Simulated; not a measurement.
The system is V.

```
V
1.0
    -1.51435    1.51435    1.51435
     1.51435   -1.51435    1.51435
     1.51435    1.51435   -1.51435
V
1
Direct
  0.00000 0.00000 0.00000
```

Base run:

| Property | Result |
| --- | --- |
| Program | unnamed code |
| Functional | PBEsol |
| Potentials or basis | all-electron LAPW, scalar-relativistic |
| Cutoff | 257 eV (chosen from the basis error) |
| Basis error allowed | 0.001 eV/atom |
| k mesh | 12 × 12 × 12 |
| Occupations | fermi-dirac, width 0.05 eV |
| Spin | collinear spin, ferromagnetic start |
| Starting moments | [2.0] μB |

Its results: band gap on the k mesh none (metal or under the smearing width); pressure -12.1 GPa; net moment 0.00 μB per cell.

**Question.** The run is repeated on the same cell with these changes: hubbard terms from none to V d U = 6 eV. What comes out?

**Answer.** Band gap on the k mesh none (metal or under the smearing width); pressure 55.9 GPa; net moment 2.71 μB per cell; site moments V +2.51 μB.

Caveats: the starting moments weren't kept (some runs); the magnetic state may not be the lowest (some runs); the pressure on the cell as given is tens of GPa (some runs); U is the effective U less J, on atomic orbitals that reach past the spheres (some runs); the U is typed as a test and isn't derived for this compound (some runs).

Timing: of two timed runs behind this, the shorter needed 9.9 s of wall time and the longer 60 s, on 2 threads of Intel Xeon Platinum 8175M (Skylake/Cascade Lake). Launch command: `dft run input.yaml --threads 2 --pin off --max-ram 6144MiB --backend cpu --events-out ev --progress --plain --runs-dir out`. The hosts were shared, and the program was a development build.
